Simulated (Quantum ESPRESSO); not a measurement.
# TiSe (P4/nmm) in Quantum ESPRESSO: reference runs

Reference runs on TiSe: the cell as given and a disturbed copy.

All numbers are computed with Quantum ESPRESSO 7.5; they aren't measurements. Logs are shortened: lines on timing, memory, paths and dates and some standing lists are left out, and cuts for length are marked.

## 1. Starting point

It takes space group P4/nmm (No. 129, tetragonal). The conventional cell has a = 4.178 Å, b = 4.178 Å, c = 5.984 Å, α = 90.00°, β = 90.00°, γ = 90.00°. Around Se (site symmetry 4mm) lie 4 Ti at 2.53 Å. Ti (site symmetry -4m2) has 4 Se at 2.53 Å as nearest neighbours.

The cell comes from a database or a generator and needn't be the stable form of this composition.

## 2. Single point, PBE

The input, pw.in:

```
&CONTROL
  calculation = 'scf'
  prefix = 'pwscf'
  outdir = './tmp'
  pseudo_dir = './pseudo'
  tprnfor = .true.
  tstress = .true.
  disk_io = 'nowf'
/
&SYSTEM
  ibrav = 0
  nat = 4
  ntyp = 2
  ecutwfc = 55
  ecutrho = 440
  nbnd = 26
  occupations = 'smearing'
  smearing = 'fd'
  degauss = 0.00367493
/
&ELECTRONS
  conv_thr = 8d-10
  electron_maxstep = 120
  mixing_beta = 0.5
/
ATOMIC_SPECIES
Se    78.9710 Se_pbe_v1.uspp.F.UPF
Ti    47.8670 ti_pbe_v1.4.uspp.F.UPF
CELL_PARAMETERS angstrom
   4.1783570000    0.0000000000    0.0000000000
   0.0000000000    4.1783570000    0.0000000000
   0.0000000000    0.0000000000    5.9844230000
ATOMIC_POSITIONS crystal
Se     0.0000000000    0.5000000000    0.7605560000
Se     0.5000000000    0.0000000000    0.2394440000
Ti     0.0000000000    0.0000000000    0.0000000000
Ti     0.5000000000    0.5000000000    0.0000000000
K_POINTS automatic
7 7 5 0 0 0
```

Potentials or basis: SSSP 1.3 efficiency PBE.

Started as:

```sh
$ OMP_NUM_THREADS=1 pw.x -in pw.in > pw.out
```

pw.out:

```text
This program is part of the open-source Quantum ESPRESSO suite
     for quantum simulation of materials; please cite
[... 9 lines left out ...]
     --------------------
     sticks:   dense  smooth     PW     G-vecs:    dense   smooth      PW
     Sum        2185    1093    305               109787    38945    5973

     Using Slab Decomposition

     bravais-lattice index     =            0
     lattice parameter (alat)  =       7.8960  a.u.
     unit-cell volume          =     705.0663 (a.u.)^3
     number of atoms/cell      =            4
     number of atomic types    =            2
     number of electrons       =        36.00
     number of Kohn-Sham states=           26
     kinetic-energy cutoff     =      55.0000  Ry
     charge density cutoff     =     440.0000  Ry
     scf convergence threshold =      8.0E-10
     mixing beta               =       0.5000
     number of iterations used =            8  plain     mixing
     Exchange-correlation=  SLA  PW   PBX  PBC
                           (   1   4   3   4   0   0   0)

     celldm(1)=   7.895950  celldm(2)=   0.000000  celldm(3)=   0.000000
     celldm(4)=   0.000000  celldm(5)=   0.000000  celldm(6)=   0.000000

     crystal axes: (cart. coord. in units of alat)
               a(1) = (   1.000000   0.000000   0.000000 )
               a(2) = (   0.000000   1.000000   0.000000 )
               a(3) = (   0.000000   0.000000   1.432243 )

     reciprocal axes: (cart. coord. in units 2 pi/alat)
               b(1) = (  1.000000  0.000000  0.000000 )
               b(2) = (  0.000000  1.000000  0.000000 )
               b(3) = (  0.000000  0.000000  0.698205 )

     PseudoPot. # 1 for Se read from file:
     Se_pbe_v1.uspp.F.UPF
     Pseudo is Ultrasoft + core correction, Zval =  6.0
     Generated by new atomic code, or converted to UPF format
     Using radial grid of  877 points,  6 beta functions with:
                l(1) =   0
                l(2) =   0
                l(3) =   1
                l(4) =   1
                l(5) =   2
                l(6) =   2
     Q(r) pseudized with  8 coefficients,  rinner =    1.300   1.300   1.300
                                                       1.300   1.300

     PseudoPot. # 2 for Ti read from file:
     ti_pbe_v1.4.uspp.F.UPF
     Pseudo is Ultrasoft + core correction, Zval = 12.0
     Generated by new atomic code, or converted to UPF format
     Using radial grid of  851 points,  6 beta functions with:
                l(1) =   0
                l(2) =   0
                l(3) =   1
                l(4) =   1
                l(5) =   2
                l(6) =   2
     Q(r) pseudized with  6 coefficients,  rinner =    1.000   1.000   1.000
                                                       1.000   1.000

     atomic species   valence    mass     pseudopotential
     Se                6.00    78.97100     Se( 1.00)
     Ti               12.00    47.86700     Ti( 1.00)

     16 Sym. Ops., with inversion, found ( 8 have fractional translation)

   Cartesian axes

     site n.     atom                  positions (alat units)
         1        Se     tau(   1) = (   0.0000000   0.5000000   1.0893011  )
         2        Se     tau(   2) = (   0.5000000   0.0000000   0.3429420  )
         3        Ti     tau(   3) = (   0.0000000   0.0000000   0.0000000  )
         4        Ti     tau(   4) = (   0.5000000   0.5000000   0.0000000  )

     number of k points=    30  Fermi-Dirac smearing, width (Ry)=  0.0037
                       cart. coord. in units 2pi/alat
        k(    1) = (   0.0000000   0.0000000   0.0000000), wk =   0.0081633
        k(    2) = (   0.0000000   0.0000000   0.1396411), wk =   0.0163265
        k(    3) = (   0.0000000   0.0000000   0.2792822), wk =   0.0163265
        k(    4) = (   0.0000000   0.1428571   0.0000000), wk =   0.0326531
        k(    5) = (   0.0000000   0.1428571   0.1396411), wk =   0.0653061
        k(    6) = (   0.0000000   0.1428571   0.2792822), wk =   0.0653061
[... 22 lines left out ...]
        k(   29) = (   0.4285714   0.4285714   0.1396411), wk =   0.0653061
        k(   30) = (   0.4285714   0.4285714   0.2792822), wk =   0.0653061

     Dense  grid:   109787 G-vectors     FFT dimensions: (  54,  54,  75)

     Smooth grid:    38945 G-vectors     FFT dimensions: (  40,  40,  54)

     Check: negative core charge=   -0.000001

     Initial potential from superposition of free atoms

     starting charge      33.9998, renormalised to      36.0000

     negative rho (up, down):  2.341E-03 0.000E+00
     Starting wfcs are   28 randomized atomic wfcs

     Self-consistent Calculation

     iteration #  1     ecut=    55.00 Ry     beta= 0.50
     Davidson diagonalization with overlap
     ethr =  1.00E-02,  avg # of iterations =  3.0

     Threshold (ethr) on eigenvalues was too large:
     Diagonalizing with lowered threshold

     Davidson diagonalization with overlap
     ethr =  9.93E-04,  avg # of iterations =  1.5

     negative rho (up, down):  1.778E-03 0.000E+00

     total energy              =    -325.86984819 Ry
     estimated scf accuracy    <       0.39226994 Ry

     iteration #  2     ecut=    55.00 Ry     beta= 0.50
     Davidson diagonalization with overlap
     ethr =  1.09E-03,  avg # of iterations =  2.0

     negative rho (up, down):  1.272E-03 0.000E+00

     total energy              =    -325.94307618 Ry
     estimated scf accuracy    <       0.02547012 Ry

     iteration #  3     ecut=    55.00 Ry     beta= 0.50
     Davidson diagonalization with overlap
     ethr =  7.08E-05,  avg # of iterations =  4.2

     negative rho (up, down):  1.210E-03 0.000E+00

     total energy              =    -325.94734364 Ry
     estimated scf accuracy    <       0.03616319 Ry

     iteration #  4     ecut=    55.00 Ry     beta= 0.50
     Davidson diagonalization with overlap
     ethr =  7.08E-05,  avg # of iterations =  2.4

     negative rho (up, down):  1.101E-03 0.000E+00

     total energy              =    -325.95300480 Ry
     estimated scf accuracy    <       0.00133048 Ry

     iteration #  5     ecut=    55.00 Ry     beta= 0.50
     Davidson diagonalization with overlap
     c_bands:  1 eigenvalues not converged
     ethr =  3.70E-06,  avg # of iterations =  5.1

     negative rho (up, down):  1.090E-03 0.000E+00

     total energy              =    -325.95314847 Ry
     estimated scf accuracy    <       0.00051260 Ry

     iteration #  6     ecut=    55.00 Ry     beta= 0.50
     Davidson diagonalization with overlap
     ethr =  1.42E-06,  avg # of iterations =  2.8

     negative rho (up, down):  1.083E-03 0.000E+00

     total energy              =    -325.95325083 Ry
     estimated scf accuracy    <       0.00000653 Ry

     iteration #  7     ecut=    55.00 Ry     beta= 0.50
     Davidson diagonalization with overlap
     ethr =  1.81E-08,  avg # of iterations =  6.6

     negative rho (up, down):  1.083E-03 0.000E+00

     total energy              =    -325.95326189 Ry
     estimated scf accuracy    <       0.00000162 Ry

     iteration #  8     ecut=    55.00 Ry     beta= 0.50
     Davidson diagonalization with overlap
     ethr =  4.50E-09,  avg # of iterations =  2.9

     negative rho (up, down):  1.083E-03 0.000E+00

     total energy              =    -325.95326229 Ry
     estimated scf accuracy    <       0.00000006 Ry

     iteration #  9     ecut=    55.00 Ry     beta= 0.50
     Davidson diagonalization with overlap
     ethr =  1.74E-10,  avg # of iterations =  5.7

     negative rho (up, down):  1.083E-03 0.000E+00

     total energy              =    -325.95326235 Ry
     estimated scf accuracy    <          4.2E-09 Ry

     iteration # 10     ecut=    55.00 Ry     beta= 0.50
     Davidson diagonalization with overlap
     ethr =  1.17E-11,  avg # of iterations =  4.6

     negative rho (up, down):  1.083E-03 0.000E+00

     total energy              =    -325.95326235 Ry
     estimated scf accuracy    <          2.4E-09 Ry

     iteration # 11     ecut=    55.00 Ry     beta= 0.50
     Davidson diagonalization with overlap
     ethr =  6.68E-12,  avg # of iterations =  2.3

     negative rho (up, down):  1.083E-03 0.000E+00

     End of self-consistent calculation

          k = 0.0000 0.0000 0.0000 (  4855 PWs)   bands (ev):

   -50.3070 -50.2365 -26.7852 -26.7000 -26.6271 -26.6271 -26.3430 -26.3430
    -7.1836  -6.5535   1.8522   2.9941   3.0492   3.0492   3.5190   3.5190
     5.5614   7.6212   7.6989   7.9627   8.2962   8.6339   8.6339   9.0592
     9.9485  10.0515

          k = 0.0000 0.0000 0.1396 (  4871 PWs)   bands (ev):

   -50.3070 -50.2365 -26.7852 -26.7000 -26.6271 -26.6271 -26.3430 -26.3430
    -7.1452  -6.5969   1.9264   2.8440   2.9922   2.9922   3.5864   3.5864
     5.5622   7.5364   7.6632   7.9971   8.6551   8.6551   8.9062   9.0574
     9.8697   9.8697

          k = 0.0000 0.0000 0.2793 (  4874 PWs)   bands (ev):

   -50.3070 -50.2365 -26.7852 -26.7000 -26.6271 -26.6271 -26.3430 -26.3430
    -7.0654  -6.6848   2.1424   2.5107   2.9205   2.9205   3.6749   3.6749
     5.5635   7.4186   7.7351   8.1915   8.6964   8.6964   9.0539   9.7387
     9.7387  10.0520

          k = 0.0000 0.1429 0.0000 (  4861 PWs)   bands (ev):

   -50.3035 -50.2400 -26.7807 -26.7038 -26.6158 -26.6132 -26.3601 -26.3573
    -7.1201  -6.5499   1.9833   2.8619   3.0610   3.0753   3.3034   3.5042
     5.6922   7.3784   7.6595   7.7412   8.5029   8.6925   8.7505   9.0291
     9.8451   9.8958

          k = 0.0000 0.1429 0.1396 (  4862 PWs)   bands (ev):

   -50.3035 -50.2400 -26.7808 -26.7038 -26.6158 -26.6132 -26.3601 -26.3573
    -7.0845  -6.5889   2.0245   2.6973   3.0236   3.0497   3.3952   3.5636
     5.6915   7.3886   7.6242   7.8172   8.5190   8.7408   8.8180   9.3464
     9.7943   9.8500

          k = 0.0000 0.1429 0.2793 (  4850 PWs)   bands (ev):

   -50.3035 -50.2400 -26.7808 -26.7039 -26.6158 -26.6132 -26.3601 -26.3573
    -7.0106  -6.6683   2.1641   2.4142   2.9584   3.0135   3.5079   3.6416
     5.6904   7.4201   7.6160   7.9156   8.5490   8.7258   8.9639   9.6758
     9.7210   9.9094

          k = 0.0000 0.2857 0.0000 (  4875 PWs)   bands (ev):

   -50.2935 -50.2496 -26.7683 -26.7149 -26.5829 -26.5742 -26.4063 -26.3971
    -6.9573  -6.5586   2.2613   2.6007   2.7576   3.1492   3.2713   3.4549
     6.0716   6.9330   7.5250   7.7506   8.0648   8.1258   9.1350   9.3907
     9.5420   9.7521

          k = 0.0000 0.2857 0.1396 (  4864 PWs)   bands (ev):

   -50.2935 -50.2496 -26.7683 -26.7149 -26.5829 -26.5742 -26.4063 -26.3971
    -6.9306  -6.5849   2.1348   2.4608   2.9651   3.1126   3.3321   3.4935
     6.0678   6.9965   7.4969   7.7724   8.0684   8.1189   9.1747   9.5695
     9.5725   9.7525

          k = 0.0000 0.2857 0.2793 (  4862 PWs)   bands (ev):

   -50.2935 -50.2496 -26.7684 -26.7149 -26.5829 -26.5742 -26.4063 -26.3971
    -6.8754  -6.6397   2.0094   2.2995   3.0656   3.2159   3.3714   3.5437
     6.0616   7.1441   7.4004   7.8159   8.0747   8.1048   9.2930   9.5411
     9.6435   9.7218

          k = 0.0000 0.4286 0.0000 (  4872 PWs)   bands (ev):

   -50.2793 -50.2636 -26.7506 -26.7315 -26.5314 -26.5176 -26.4685 -26.4544
    -6.7662  -6.6227   2.2144   2.3436   2.9317   3.2559   3.2621   3.3676
     6.6596   6.9124   7.2716   7.3763   7.5880   7.6043   9.2180   9.3861
     9.4637   9.5739
[... 94 lines left out ...]
   -50.2850 -50.2576 -26.7574 -26.7237 -26.6619 -26.5539 -26.4357 -26.3237
    -6.7216  -6.5759   1.9109   2.5217   2.7160   3.0752   3.4859   3.6565
     6.1135   6.6319   7.0950   7.1829   8.0854   8.1678   8.8375   8.8718
     9.5737   9.8070

          k = 0.2857 0.4286 0.0000 (  4846 PWs)   bands (ev):

   -50.2760 -50.2663 -26.7459 -26.7337 -26.6574 -26.6191 -26.3737 -26.3336
    -6.6338  -6.5431   1.8695   1.9890   3.3592   3.3899   3.4093   3.6255
     6.1912   6.2143   6.7556   6.7689   7.9598   8.0817   8.7013   8.8756
     9.5085   9.6439

          k = 0.2857 0.4286 0.1396 (  4848 PWs)   bands (ev):

   -50.2760 -50.2663 -26.7459 -26.7338 -26.6574 -26.6191 -26.3737 -26.3336
    -6.6267  -6.5485   1.8811   2.0322   3.1317   3.2649   3.5864   3.6569
     6.2038   6.2870   6.8022   6.8138   7.9579   8.0774   8.6548   8.7675
     9.5700   9.7006

          k = 0.2857 0.4286 0.2793 (  4855 PWs)   bands (ev):

   -50.2760 -50.2663 -26.7459 -26.7338 -26.6574 -26.6191 -26.3737 -26.3336
    -6.6122  -6.5604   1.9003   2.1118   2.9759   3.0889   3.6452   3.6847
     6.2417   6.3966   6.8768   6.8846   7.9539   8.0725   8.5887   8.6110
     9.6450   9.7576

          k = 0.4286 0.4286 0.0000 (  4862 PWs)   bands (ev):

   -50.2727 -50.2692 -26.7412 -26.7368 -26.6819 -26.6684 -26.3274 -26.3130
    -6.5439  -6.5113   1.7148   1.7611   3.4469   3.4491   3.7108   3.8266
     6.0252   6.0675   6.4123   6.4289   8.0710   8.2971   8.2987   8.5335
     9.5995   9.6653

          k = 0.4286 0.4286 0.1396 (  4854 PWs)   bands (ev):

   -50.2727 -50.2692 -26.7412 -26.7368 -26.6819 -26.6684 -26.3274 -26.3130
    -6.5414  -6.5133   1.7705   1.8303   3.2783   3.3247   3.7414   3.7869
     6.0810   6.1263   6.4778   6.4924   8.0405   8.2237   8.2963   8.4643
     9.6442   9.7100

          k = 0.4286 0.4286 0.2793 (  4856 PWs)   bands (ev):

   -50.2727 -50.2692 -26.7412 -26.7368 -26.6819 -26.6684 -26.3274 -26.3130
    -6.5361  -6.5178   1.8781   1.9683   3.0488   3.1059   3.7246   3.7333
     6.1668   6.2204   6.5849   6.5964   7.9737   8.1057   8.2954   8.3812
     9.7003   9.7659

     the Fermi energy is     6.8824 ev

!    total energy              =    -325.95326235 Ry
     estimated scf accuracy    <          2.7E-11 Ry
     smearing contrib. (-TS)   =      -0.00235997 Ry
     internal energy E=F+TS    =    -325.95090239 Ry

     The total energy is F=E-TS. E is the sum of the following terms:
     one-electron contribution =    -198.46168858 Ry
     hartree contribution      =     107.28237922 Ry
     xc contribution           =     -95.64027934 Ry
     ewald contribution        =    -139.13131369 Ry

     convergence has been achieved in  11 iterations

     negative rho (up, down):  1.083E-03 0.000E+00

     Forces acting on atoms (cartesian axes, Ry/au):

     atom    1 type  1   force =     0.00000000    0.00000000   -0.00007061
     atom    2 type  1   force =     0.00000000    0.00000000    0.00007061
     atom    3 type  2   force =     0.00000000    0.00000000    0.00000000
     atom    4 type  2   force =     0.00000000    0.00000000   -0.00000000

     Total force =     0.000100     Total SCF correction =     0.000001

     Computing stress (Cartesian axis) and pressure

     negative rho (up, down):  1.083E-03 0.000E+00
          total   stress  (Ry/bohr**3)                   (kbar)     P=       -1.39
  -0.00001534   0.00000000   0.00000000           -2.26        0.00        0.00
   0.00000000  -0.00001534   0.00000000            0.00       -2.26        0.00
   0.00000000   0.00000000   0.00000228            0.00        0.00        0.34

=------------------------------------------------------------------------------=
   JOB DONE.
=------------------------------------------------------------------------------=
```

Wall time 65 s (1 thread of Intel Xeon 6975P-C (Granite Rapids), shared host); peak memory 0.48 GiB.

What came out:

```
Free energy            : -4434.8201 eV
Pressure               : -0.1 GPa
Band gap on the k mesh : none (metal or under the smearing width)
```

Stress tensor (GPa, compression positive):
```
-0.23  0.00  0.00
 0.00 -0.23  0.00
 0.00  0.00  0.03
```

Caveat: this functional lacks dispersion, which binds the layers, so the pressure and a relaxed spacing across them are unreliable.

(Part 1 of 2 ends here.)
